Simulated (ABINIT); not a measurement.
# CdO2 (P-3m1) in ABINIT: settings compared, part 2 of 3

ABINIT 10.8.3 (patched build).

### 3 Single point, PBEsol

File run.abi:

```
# Pseudopotentials
pp_dirpath "./"
pseudos "Cd.upf, O.upf"

# Structure
acell 3*1.0 Angstrom
rprim
     3.4762295762     0.0000000000     0.0000000000
    -1.7381147881     3.0105031223     0.0000000000
     0.0000000000     0.0000000000     4.1480760000
ntypat 2
znucl 48 8
natom 3
typat 1 2 2
xcart
     0.0000000000     0.0000000000     0.0000000000
    -0.0000000003     3.7926842658     1.9143662119
     3.2845609230     1.8963421326     5.9243613723

# Plane-wave basis
ecut 47.0

# k points
kptopt 1
ngkpt 7 7 5
nshiftk 1
shiftk 0.0 0.0 0.0

# Exchange and correlation
ixc -116133

# Bands and occupations
nband 20
occopt 3
tsmear 0.05 eV

# SCF cycle
nstep 100
tolvrs 1.0e-10

# Output
iomode 3
prtwf 0
prtden 0
prteig 0
prtebands 0
```

Potentials or basis: PseudoDojo NC SR PBEsol v0.4.1 standard.

Launch:

```
> mpirun --bind-to none -np 4 abinit run.abi > log 2>&1
```

run.abo:

```text
.Version 10.8.3 of ABINIT
 Symmetries : space group P-3 m 1 (#164); Bravais hP (primitive hexag.)
================================================================================
 Values of the parameters that define the memory need of the present run
     intxc =       0    ionmov =       0      iscf =       7    lmnmax =       6
     lnmax =       6     mgfft =      50  mpssoang =       3    mqgrid =    3001
     natom =       3  nloc_mem =       1    nspden =       1   nspinor =       1
    nsppol =       1      nsym =      12    n1xccc =    2501    ntypat =       2
    occopt =       3   xclevel =       2
       mpw =        4526          nfft =      101250          nkpt =          32
================================================================================
================================================================================

--------------------------------------------------------------------------------
------------- Echo of variables that govern the present computation ------------
--------------------------------------------------------------------------------
 -outvars: echo values of preprocessed input variables --------
            acell      1.8897261259E+00  1.8897261259E+00  1.8897261259E+00 Bohr
              amu      1.12411000E+02  1.59994000E+01
             ecut      4.70000000E+01 Hartree
              ixc     -116133
         kptrlatt        7    0    0      0    7    0      0    0    5
          kptrlen      3.91936379E+01
            natom           3
            nband          20
            ngfft          45      45      50
             nkpt          32
            nstep         100
             nsym          12
           ntypat           2
           occopt           3
           prtden           0
        prtebands           0
           prteig           0
            prtwf           0
            rprim      3.4762295762E+00  0.0000000000E+00  0.0000000000E+00
                      -1.7381147881E+00  3.0105031223E+00  0.0000000000E+00
                       0.0000000000E+00  0.0000000000E+00  4.1480760000E+00
          spgroup         164
           tolvrs      1.00000000E-10
           tsmear      1.83746611E-03 Hartree
            typat      1  2  2
           xangst      0.0000000000E+00  0.0000000000E+00  0.0000000000E+00
                       3.2161584287E-16  2.0070020815E+00  1.0130389734E+00
                       1.7381147881E+00  1.0035010408E+00  3.1350370266E+00
            xcart      0.0000000000E+00  0.0000000000E+00  0.0000000000E+00
                       6.0776586077E-16  3.7926842682E+00  1.9143662145E+00
                       3.2845609249E+00  1.8963421341E+00  5.9243613749E+00
             xred      0.0000000000E+00  0.0000000000E+00  0.0000000000E+00
                       3.3333333333E-01  6.6666666667E-01  2.4421900017E-01
                       6.6666666667E-01  3.3333333333E-01  7.5578099983E-01
            znucl       48.00000    8.00000

================================================================================

 chkinp: Checking input parameters for consistency.

================================================================================
== DATASET  1 ==================================================================

--- !DatasetInfo
iteration_state: {dtset: 1, }
dimensions: {natom: 3, nkpt: 32, mband: 20, nsppol: 1, nspinor: 1, nspden: 1, mpw: 4526, }
cutoff_energies: {ecut:  47.0, pawecutdg:  -1.0, }
electrons: {nelect:   3.20000000E+01, charge:   0.00000000E+00, occopt:   3.00000000E+00, tsmear:   1.83746611E-03, }
meta: {optdriver: 0, ionmov: 0, optcell: 0, iscf: 7, paral_kgb: 0, }
...
[... 70 lines left out ...]
- [  0.00000000E+00,   3.89687417E-04,   0.00000000E+00, ]
- [  0.00000000E+00,   0.00000000E+00,   3.22772553E-04, ]
pressure_GPa:  -1.0809E+01
xred      :
- [  0.0000E+00,   0.0000E+00,   0.0000E+00, Cd]
- [  3.3333E-01,   6.6667E-01,   2.4422E-01,  O]
- [  6.6667E-01,   3.3333E-01,   7.5578E-01,  O]
cartesian_forces: # hartree/bohr
- [ -0.00000000E+00,   1.51457633E-27,  -0.00000000E+00, ]
- [ -1.31166158E-27,  -3.02915265E-27,  -5.80884383E-03, ]
- [  1.31166158E-27,   1.51457633E-27,   5.80884383E-03, ]
force_length_stats: {min:   1.51457633E-27, max:   5.80884383E-03, mean:   3.87256255E-03, }
...

 Integrated electronic density in atomic spheres:
 ------------------------------------------------
 Atom  Sphere_radius  Integrated_density
    1        2.00000         17.08693703
    2        2.00000          5.78672996
    3        2.00000          5.78672996
================================================================================

 ----iterations are completed or convergence reached----

 Mean square residual over all n,k,spin=   16.244E-06; max=  10.395E-03
 reduced coordinates (array xred) for    3 atoms
       0.000000000000      0.000000000000      0.000000000000
       0.333333333333      0.666666666667      0.244219000173
       0.666666666667      0.333333333333      0.755780999827
 rms dE/dt=  2.1465E-02; max dE/dt=  4.5534E-02; dE/dt below (all hartree)
    1       0.000000000000      0.000000000000      0.000000000000
    2       0.000000000000      0.000000000000      0.045533944384
    3      -0.000000000000      0.000000000000     -0.045533944384

 cartesian coordinates (angstrom) at end:
    1      0.00000000000000     0.00000000000000     0.00000000000000
    2      0.00000000000000     2.00700208153333     1.01303897336229
    3      1.73811478810000     1.00350104076667     3.13503702663771

 cartesian forces (hartree/bohr) at end:
    1     -0.00000000000000     0.00000000000000    -0.00000000000000
    2     -0.00000000000000    -0.00000000000000    -0.00580884382886
    3      0.00000000000000     0.00000000000000     0.00580884382886
 frms,max,avg= 2.7383152E-03 5.8088438E-03   0.000E+00  0.000E+00  0.000E+00 h/b

 cartesian forces (eV/Angstrom) at end:
    1     -0.00000000000000     0.00000000000000    -0.00000000000000
    2     -0.00000000000000    -0.00000000000000    -0.29870275952948
    3      0.00000000000000     0.00000000000000     0.29870275952948
 frms,max,avg= 1.4080983E-01 2.9870276E-01   0.000E+00  0.000E+00  0.000E+00 e/A
 length scales=  1.889726125908  1.889726125908  1.889726125908 bohr
              =  1.000000000000  1.000000000000  1.000000000000 angstroms
 Fermi (or HOMO) energy (hartree) =   0.10981   Average Vxc (hartree)=  -0.39101
 Eigenvalues (hartree) for nkpt=  32  k points:
 kpt#   1, nband= 20, wtk=  0.00408, kpt=  0.0000  0.0000  0.0000 (reduced coord)
  -3.58151   -2.15157   -2.15102   -2.15102   -0.51756   -0.46483   -0.15567   -0.15567
  -0.14213   -0.11965   -0.11965    0.02984    0.07515    0.07515    0.10772    0.10772
   0.11109    0.22821    0.41775    0.60702
      occupation numbers for kpt#   1
   2.00000    2.00000    2.00000    2.00000    2.00000    2.00000    2.00000    2.00000
   2.00000    2.00000    2.00000    2.00000    2.00000    2.00000    1.51472    1.51472
   0.66644    0.00000    0.00000    0.00000
 prteigrs : prtvol=0 or 1, do not print more k-points.

--- !EnergyTerms
iteration_state     : {dtset: 1, }
comment             : Components of total free energy in Hartree
kinetic             :  8.26511051775150E+01
hartree             :  6.64039262477925E+01
xc                  : -3.20312527159129E+01
Ewald energy        : -1.20599062639600E+02
psp_core            :  3.90245008747650E+00
local_psp           : -2.07593493344389E+02
non_local_psp       : -7.34981154136697E-01
internal            : -2.08001308341255E+02
'-kT*entropy'       : -1.57315340838378E-03
total_energy        : -2.08002881494664E+02
total_energy_eV     : -5.66004674862830E+03
band_energy         : -2.28254332546299E+01
...

 Cartesian components of stress tensor (hartree/bohr^3)
  sigma(1 1)=  3.89687417E-04  sigma(3 2)=  0.00000000E+00
  sigma(2 2)=  3.89687417E-04  sigma(3 1)=  0.00000000E+00
  sigma(3 3)=  3.22772553E-04  sigma(2 1)=  0.00000000E+00

-Cartesian components of stress tensor (GPa)         [Pressure= -1.0809E+01 GPa]
- sigma(1 1)=  1.14649996E+01  sigma(3 2)=  0.00000000E+00
- sigma(2 2)=  1.14649996E+01  sigma(3 1)=  0.00000000E+00
- sigma(3 3)=  9.49629637E+00  sigma(2 1)=  0.00000000E+00

== END DATASET(S) ==============================================================
================================================================================

 -outvars: echo values of variables after computation  --------
            acell      1.8897261259E+00  1.8897261259E+00  1.8897261259E+00 Bohr
           etotal     -2.0800288149E+02
            fcart     -0.0000000000E+00  1.5145763273E-27 -0.0000000000E+00
                      -1.3116615753E-27 -3.0291526545E-27 -5.8088438289E-03
                       1.3116615753E-27  1.5145763273E-27  5.8088438289E-03
            rprim      3.4762295762E+00  0.0000000000E+00  0.0000000000E+00
                      -1.7381147881E+00  3.0105031223E+00  0.0000000000E+00
                       0.0000000000E+00  0.0000000000E+00  4.1480760000E+00
           strten      3.8968741654E-04  3.8968741723E-04  3.2277255302E-04
                       0.0000000000E+00  0.0000000000E+00  0.0000000000E+00
           xangst      0.0000000000E+00  0.0000000000E+00  0.0000000000E+00
                       3.2161584287E-16  2.0070020815E+00  1.0130389734E+00
                       1.7381147881E+00  1.0035010408E+00  3.1350370266E+00
             xred      0.0000000000E+00  0.0000000000E+00  0.0000000000E+00
                       3.3333333333E-01  6.6666666667E-01  2.4421900017E-01
                       6.6666666667E-01  3.3333333333E-01  7.5578099983E-01
 Calculation completed.
```

Run time: 34 s. Hardware: 4 MPI ranks of Intel Xeon Platinum 8488C (Sapphire Rapids), shared host; peak memory 0.36 GiB.

What came out:

| Quantity | Value |
| --- | --- |
| Free energy | -5660.0467 eV |
| Pressure | -10.8 GPa |
| Largest force | 0.299 eV/Å |
| Band gap on the k mesh | none (metal or under the smearing width) |
| Valence electrons inside the program's atomic spheres | Cd 17.09; O 5.79 |

Forces in eV/Å, atoms in the order of the input:
```
Cd   0.000  0.000  0.000
O    0.000  0.000 -0.299
O    0.000  0.000  0.299
```

Levels at points of the mesh, in eV from the Fermi level:
```csv
k point,band 13,band 14,band 15,band 16,band 17,band 18,band 19,band 20
"(0.00, 0.00, 0.00)",-0.94,-0.94,-0.06,-0.06,0.03,3.22,8.38,13.53
```

(Continued in part 3 of 3.)
